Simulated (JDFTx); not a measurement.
Runs of JDFTx 1.7.0 (patched build) on GaAs. Symmetry: F-43m, No. 216, cubic system. Conventional cell: a = 5.654 Å, b = 5.654 Å, c = 5.654 Å, α = 90.00°, β = 90.00°, γ = 90.00°. As (site symmetry -43m) has 4 Ga at 2.45 Å as nearest neighbours. Ga (site symmetry -43m) has 4 As at 2.45 Å as nearest neighbours. 

```csv
task,level,potentials or basis,cell,k mesh,cutoff (eV),SCF threshold on the energy,further solve for the empty bands,gap on the mesh (eV),pressure (GPa),V0 of scaled cells (Å³/atom),B0 (GPa)
relaxation of the atoms,LDA,PseudoDojo-SR-LDA-0.4.1-standard,atoms relaxed from: relaxed cell strained by -0.01 in Voigt component 4,5 × 5 × 5,1088,1e-10 Ha,no,0.44,-0.1,-,-
relaxation of the atoms,LDA,PseudoDojo-SR-LDA-0.4.1-standard,atoms relaxed from: relaxed cell strained by -0.01 in Voigt component 1,5 × 5 × 5,1088,1e-10 Ha,no,0.52,0.7,-,-
relaxation of the atoms,LDA,PseudoDojo-SR-LDA-0.4.1-standard,atoms relaxed from: relaxed cell strained by 0.01 in Voigt component 4,5 × 5 × 5,1088,1e-10 Ha,no,0.44,-0.1,-,-
equation of state,LDA,PseudoDojo-SR-LDA-0.4.1-standard,as given,8 × 8 × 8,1088,1e-09 Ha,-,-,-,(b),74
equation of state,PBEsol,PseudoDojo-SR-PBEsol-0.4.1-standard,as given,8 × 8 × 8,1143,1e-09 Ha,-,-,-,(a),69
```

Alike in all rows: no spin polarisation; smearing fermi-dirac 0.05 eV.

Fill in the values left out.

(a) 22.68; (b) 21.96.

Caveats: an odd mesh through Γ misses points on the zone boundary, where band edges often lie (some runs); the relaxation stopped at its first step, so nothing moved (some runs).

A k mesh can miss the band edges, and the runs leave out spin-orbit coupling on As, Ga.

Runs at the PBE level aren't shown here.

Time and hardware: 3 of the runs behind this (LDA relaxation; inputs of 2 atoms) took 50 s to 2.6 min of wall time each, on one thread of Intel Xeon Platinum 8488C (Sapphire Rapids). Launch command: `jdftx -c 1 -i GaAs.in -o GaAs.out`. The hosts were shared with other jobs.
